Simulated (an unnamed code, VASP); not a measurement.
# TiO: VASP beside the unnamed code

```
Ti O
1.0
     3.03100    0.00000    0.00000
    -1.51550    2.62492    0.00000
     0.00000    0.00000    3.23770
Ti O
1 1
Cartesian
  1.4977 0.9271 -0.0247
  0.0125 -0.0104 1.6177
```

Change from the starting cell: atoms moved at random, drawn with an rms of 0.05 Å.

Alike in both runs: task single point; functional PBEsol; k mesh 10 × 10 × 8; occupations fermi-dirac, width 0.05 eV; no spin polarisation.

|  | VASP | unnamed code |
| --- | --- | --- |
| version | VASP 6.6.1 | unnamed code |
| potentials or method | VASP PAW PBE potentials, release 64 (Ti_sv, O) | unnamed-code PAW |
| plane-wave cutoff (eV) | 520 | 420 |
| valence electrons in the cell | 18 | 18 |

The unnamed code gave:

```
gap on the k mesh at the Fermi level (eV)       : 0.15
least direct gap on the mesh (eV)               : 0.15
pressure (GPa)                                  : -40.2
largest component of the traceless stress (GPa) : 13.20
rms of the force components (eV/Å)              : 0.062
```

Problem. Estimate VASP's values.

Solution. gap on the k mesh at the Fermi level (eV): 0.15; least direct gap on the mesh (eV): 0.15; pressure (GPa): -40.0; largest component of the traceless stress (GPa): 13.24; rms of the force components (eV/Å): 0.064.

Atom by atom the forces differ by 0.003 eV/Å (rms over components).

Caveats: the cell as given lies far from equilibrium; the potentials were made for another functional, which shifts forces and pressure (VASP); the pressure holds a Pulay correction of +0.5 GPa for the finite cutoff (unnamed code); the PAW data sets come from PBE, with cores solved anew for the run's functional, which leaves a small shift of forces and pressure (unnamed code). A k mesh can miss the band edges.

Time and hardware:

|  | VASP | unnamed code |
| --- | --- | --- |
| wall time | not given | 7.8 s |
| run on | 1 core | 1 thread |
| processor | Intel Xeon 6975P-C (Granite Rapids) | Intel Xeon at 2.3 GHz |
| launch command | `mpirun -np 1 vasp_std > vasp.out` | `dft run input.yaml --threads 1 --pin off --max-ram 3584MiB --backend cpu --events-out ev --progress --plain --runs-dir out` |

Each time is that of a single run on a shared host, so it is rough. A run may also have computed things that aren't shown. The unnamed code was a development build. These times show the scale of the cost.
